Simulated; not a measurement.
Debugging cell relaxations under several functionals of CdSe, space group P6_3mc (unnamed code's Python interface).

`lattice.py`:
```python
'''How the lattice of CdSe depends on the functional.'''

import dft as az
import numpy as np

def edges_and_angles(cell):
    cell = np.asarray(cell)
    a, b, c = np.linalg.norm(cell, axis=1)
    cosines = cell[1] @ cell[2] / (b * c), cell[0] @ cell[2] / (a * c), cell[0] @ cell[1] / (a * b)
    return (a, b, c, *np.degrees(np.arccos(cosines)))

crystal = (
    az.Lattice.of((4.3, 0.0, 0.0), (-2.15, 3.723909, 0.0), (0.0, 0.0, 7.02))
    .atom('Cd', (1 / 3, 2 / 3, 0.0))
    .atom('Cd', (2 / 3, 1 / 3, 0.5))
    .atom('Se', (1 / 3, 2 / 3, 0.385))
    .atom('Se', (2 / 3, 1 / 3, 0.885))
)

model = (
    crystal.calculation()
    .kpoints(6, 6, 4)
    .basis(420)
    .occupations('fixed')
    .relax(cell=True, max_steps=30, force_tolerance=-0.01)
)

levels = [('r2scan', 'd4'), ('pbe', 'd4'), ('revpbe', 'd3bj'), ('rpbe', 'none')]
print('level            a       b       c    alpha   beta  gamma  V/atom  steps')
for name, dispersion in levels:
    seen = []
    run = model.functional(name, dispersion=dispersion).session().plan()
    out = run.execute(on_event=lambda e: seen.append(e) if e['event'] == 'relax_step' else None)
    cell = out.lattice.cell_ang
    label = name if dispersion == 'none' else f'{name}+{dispersion}'
    print('{:13s} {:7.4f} {:7.4f} {:7.4f} {:6.2f} {:6.2f} {:6.2f}'.format(label, *edges_and_angles(cell)), f'{abs(np.linalg.det(cell)) / len(out.lattice.sites):7.3f} {len(seen):5d}')
```

```console
$ python lattice.py
level            a       b       c    alpha   beta  gamma  V/atom  steps
Traceback (most recent call last):
  File "lattice.py", line 32, in <module>
    run = model.functional(name, dispersion=dispersion).session().plan()
          ~~~~~~~~~~~~~~~~~~~~~~~~~~~~~~~~~~~~~~~~~~~~~~~~~~~~~^^
  ...
dft.RefusalError: invalid value for `relax.f_tol`: must be finite and > 0; got -0.01 eV/Å
$ echo $?
1
```
(Library frames cut from the traceback.)

Why does it end like this?

The fault: force tolerance negative. Mended:

```diff
--- before
+++ after
@@ -24,3 +24,3 @@
     .occupations('fixed')
-    .relax(cell=True, max_steps=30, force_tolerance=-0.01)
+    .relax(cell=True, max_steps=30)
 )
```

After the fix:

Running `python lattice.py` prints:
```text
level            a       b       c    alpha   beta  gamma  V/atom  steps
DeckWarning: basis.ecutwfc = 420 eV is below the records' recommended 500 eV, and the density's cutoff is lower with it unless basis.ecutrho_ratio is high enough to keep the records' density cutoff: compare with a run at a higher cutoff
r2scan+d4      4.3265  4.3265  7.0438  90.00  90.00 120.00  28.546     4
pbe+d4         4.3233  4.3233  7.0630  90.00  90.00 120.00  28.582     5
revpbe+d3bj    4.3050  4.3050  7.0402  90.00  90.00 120.00  28.249     5
rpbe           4.4455  4.4455  7.2552  90.00  90.00 120.00  31.043     5
```
(Warnings from the package without file and line.)

Caveats:
- The cutoff lies under the one recommended for these potentials in some of the runs.
- Of the deposited cell: the entry's cell lengths or inner coordinates differ somewhat from later room-temperature determinations.
- The structure is a deposited one; some such entries were measured under pressure or heat, so a shift against it needn't be the functional's error alone.
- Processor time in the engine: 2 min on 1 thread of Intel(R) Xeon(R) Processor @ 2.30GHz, on a shared host, peak memory 0.72 GiB.
